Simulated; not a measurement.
# What Bi2Te3 must beat in the Bi–Te system

All numbers below come from DFT PBE, scalar-relativistic, plane waves, PAW. All cells share a 420 eV cutoff and Γ-centred k meshes spaced at most about 0.3 Å⁻¹ (about 0.25 or finer for metals, 2π included). No spin polarisation.

Formation energies are uncorrected and refer to the elements' standard structures at the same level.

These are static total energies at zero pressure. Weakly bound directions are ill-defined at this level, which has no dispersion term (BiTe P-3m1, Bi8Te9 R-3m, Bi2Te3 R-3m). These runs have no spin–orbit coupling, which can matter for Bi and Te. The reference form of Te is held partly by dispersion forces, which this level lacks.

The table holds the lowest structure computed at each composition within 0.1 eV/atom of the hull, and the phase in question; other known phases may be missing.

```csv
phase,form,source,x(Te),ΔE_f (eV/atom)
Bi,element,-,0.0000,0.000
Bi2Te,I4_1/amd,Materials Project,0.3333,-0.048
Bi4Te3,R-3m,COD,0.4286,-0.174
BiTe,P-3m1,COD,0.5000,-0.201
Bi8Te9,R-3m,COD,0.5294,-0.212
Bi2Te3,"tetradymite type, R-3m",COD,0.6000,?
Te,element,-,1.0000,0.000
```

Q: Below what formation energy would Bi2Te3 be stable against the other rows?

A: The lowest mixture at x = 0.6000 joins Bi8Te9 (x = 0.5294) and Te (x = 1.0000). The lever rule gives a share t = (0.6000 − 0.5294)/(1.0000 − 0.5294) = 0.150 of the atoms in Te, so the tie line stands at -0.212 + 0.150 × (0.000 − (-0.212)) = -0.180 eV/atom.

Q: Does it get there?

A: The cell (tetradymite type, R-3m; a = 4.447 Å, c = 32.169 Å) has -0.241 eV/atom, 61 meV/atom below the line. So it is stable against the phases computed.
